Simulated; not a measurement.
**Compressing SnSb**

Computed with an electronic-structure code, DFT PBE, scalar-relativistic, plane waves, PAW. Settings: 420 eV cutoff, 12×12×12 k-mesh, Gaussian smearing of 0.10 eV, no spin polarisation.

Reference structure (relaxed):

```yaml
crystal:
  lattice:
    - [0.00000, 3.09516, 3.09516]
    - [3.09516, 0.00000, 3.09516]
    - [3.09516, 3.09516, 0.00000]
  atoms:
    - { symbol: Sn, position: [0.00000, 0.00000, 0.00000] }
    - { symbol: Sb, position: [0.50000, 0.50000, 0.50000] }
```

Cell and atoms are relaxed at each pressure within the symmetry of the start, at zero temperature, so transitions that lower the symmetry aren't seen. The k-mesh given is that at zero pressure and may differ at others. a, b and c are the lengths of the cell vectors above.

A cell with an odd number of electrons and no spin polarisation is a metal by construction and may be lower with spin.

| P (GPa) | V (Å³/atom) | V/V0 | a (Å) | b (Å) | c (Å) |
| --- | --- | --- | --- | --- | --- |
| -2 | 30.96 | 1.044 | 4.441 | 4.441 | 4.441 |
| 0 | 29.65 | 1.000 | 4.377 | 4.377 | 4.377 |
| 2 | 28.59 | 0.964 | 4.324 | 4.324 | 4.324 |
| 5 | 27.34 | 0.922 | 4.260 | 4.260 | 4.260 |
| 10 | 25.78 | 0.869 | 4.178 | 4.178 | 4.178 |
| 20 | 23.63 | 0.797 | 4.058 | 4.058 | 4.058 |
| 40 | 21.05 | 0.710 | 3.905 | 3.905 | 3.905 |

**Question.** What bulk modulus and pressure derivative fit these points?

**Answer.** A third-order Birch–Murnaghan fit gives B0 = 51 GPa and B0' = 4.8.

Cost: 7 of the runs behind this (inputs of 2 atoms) took 11 to 18 s of wall time each (median 13 s), on one thread of Intel Xeon Platinum 8375C (Ice Lake), where recorded. Among them: PBE cell relaxation, 13 s. Some hosts were shared, so the times are rough. The program was a development build.
